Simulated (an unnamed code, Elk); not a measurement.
# Where the states of Fe lie

```xyz
1
Lattice="-1.4390 1.4390 1.4390 1.4390 -1.4390 1.4390 1.4390 1.4390 -1.4390" Properties=species:S:1:pos:R:3 pbc="T T T"
Fe    0.0000    0.0000    0.0000
```

The cell comes from COD entry 9013474, which wasn't checked; take it as a given geometry. It was measured hot, at 722 K.

Runs of this kind can end on a higher state of the open shell or of the magnetic order, so this needn't be the ground state of the method.

Computed with DFT, TB-mBJ exchange potential with LDA correlation, all-electron APW+lo, Dirac cores, scalar-relativistic bands in Elk 11.2.3 with local patches.

Settings: a Γ-centred 16×16×16 k mesh, Fermi–Dirac smearing of 0.0816 eV, R·Kmax = 8 on the mean sphere radius, lmax = 10, spin-polarised from start moments Fe up, ending with a cell moment of 2.50 μB; the unnamed code's LAPW agrees with Elk's plain run of this crystal in finding no gap and within 0.2 μB a magnetic atom in the moment (where the two part, Elk's levels and gaps are left out).

**Question.** Which of the resolved shells contributes most within 0.3 eV of the Fermi level?

**Answer.** Fe d, with 77 % of all states there; Fe p follows with 5 %.

**Question.** Where is the centre of the filled Fe d states between -15 eV and the top of the filled states?

**Answer.** -1.95 eV from the Fermi level.

**Question.** Tabulate the density of states.

**Answer.** States per eV and cell, averaged over 0.4 eV, from -8.2 to 5.9 eV, with energies (bin centres) from the Fermi level; empty bins are left out. The partial columns, the largest 4 alone, are parts inside the muffin-tin spheres by angular momentum, or the part between the spheres (interstitial), summed over atoms of an element and both spins.
| E (eV) | spin-up | spin-down | Fe d | interstitial | Fe p | Fe s |
| --- | --- | --- | --- | --- | --- | --- |
| -8.1 | 0.00 | 0.01 | 0.00 | 0.01 | 0.00 | 0.00 |
| -7.7 | 0.00 | 0.02 | 0.00 | 0.01 | 0.00 | 0.01 |
| -7.4 | 0.00 | 0.03 | 0.00 | 0.02 | 0.00 | 0.01 |
| -7.0 | 0.00 | 0.04 | 0.00 | 0.03 | 0.00 | 0.02 |
| -6.6 | 0.01 | 0.05 | 0.00 | 0.04 | 0.00 | 0.02 |
| -6.2 | 0.03 | 0.06 | 0.00 | 0.05 | 0.01 | 0.03 |
| -5.8 | 0.04 | 0.07 | 0.00 | 0.06 | 0.01 | 0.04 |
| -5.4 | 0.05 | 0.08 | 0.01 | 0.07 | 0.01 | 0.04 |
| -5.0 | 0.07 | 0.09 | 0.01 | 0.09 | 0.01 | 0.05 |
| -4.7 | 0.18 | 0.11 | 0.08 | 0.12 | 0.02 | 0.06 |
| -4.3 | 0.68 | 0.13 | 0.45 | 0.24 | 0.03 | 0.09 |
| -3.9 | 1.14 | 0.16 | 0.85 | 0.32 | 0.04 | 0.09 |
| -3.5 | 1.22 | 0.23 | 1.06 | 0.29 | 0.04 | 0.06 |
| -3.1 | 1.34 | 0.32 | 1.29 | 0.28 | 0.04 | 0.05 |
| -2.7 | 1.22 | 0.35 | 1.20 | 0.27 | 0.05 | 0.05 |
| -2.3 | 1.11 | 0.47 | 1.17 | 0.30 | 0.06 | 0.04 |
| -2.0 | 1.00 | 0.43 | 1.15 | 0.21 | 0.04 | 0.02 |
| -1.6 | 2.13 | 0.51 | 2.36 | 0.23 | 0.04 | 0.01 |
| -1.2 | 1.74 | 1.16 | 2.46 | 0.34 | 0.08 | 0.01 |
| -0.8 | 0.98 | 1.25 | 1.80 | 0.32 | 0.09 | 0.01 |
| -0.4 | 0.54 | 1.12 | 1.30 | 0.26 | 0.08 | 0.01 |
| 0.0 | 0.12 | 0.67 | 0.61 | 0.13 | 0.04 | 0.01 |
| 0.4 | 0.11 | 0.24 | 0.26 | 0.06 | 0.02 | 0.01 |
| 0.7 | 0.11 | 0.21 | 0.24 | 0.05 | 0.02 | 0.01 |
| 1.1 | 0.11 | 0.40 | 0.40 | 0.07 | 0.02 | 0.01 |
| 1.5 | 0.11 | 0.69 | 0.66 | 0.09 | 0.03 | 0.01 |
| 1.9 | 0.13 | 1.00 | 0.97 | 0.11 | 0.03 | 0.01 |
| 2.3 | 0.13 | 1.30 | 1.27 | 0.12 | 0.03 | 0.01 |
| 2.7 | 0.13 | 1.77 | 1.74 | 0.11 | 0.03 | 0.01 |
| 3.1 | 0.13 | 0.82 | 0.81 | 0.09 | 0.04 | 0.02 |
| 3.4 | 0.12 | 0.30 | 0.28 | 0.08 | 0.04 | 0.02 |
| 3.8 | 0.12 | 0.24 | 0.21 | 0.08 | 0.04 | 0.02 |
| 4.2 | 0.11 | 0.20 | 0.17 | 0.08 | 0.05 | 0.01 |
| 4.6 | 0.10 | 0.18 | 0.14 | 0.08 | 0.05 | 0.01 |
| 5.0 | 0.09 | 0.16 | 0.12 | 0.07 | 0.05 | 0.01 |
| 5.4 | 0.09 | 0.14 | 0.10 | 0.07 | 0.04 | 0.01 |
| 5.8 | 0.08 | 0.13 | 0.09 | 0.07 | 0.04 | 0.01 |

Wall times: unnamed code, 43 s on one thread (processor not recorded). The times give a sense of scale. Some hosts were shared, so the times are rough. The unnamed code was a development build.
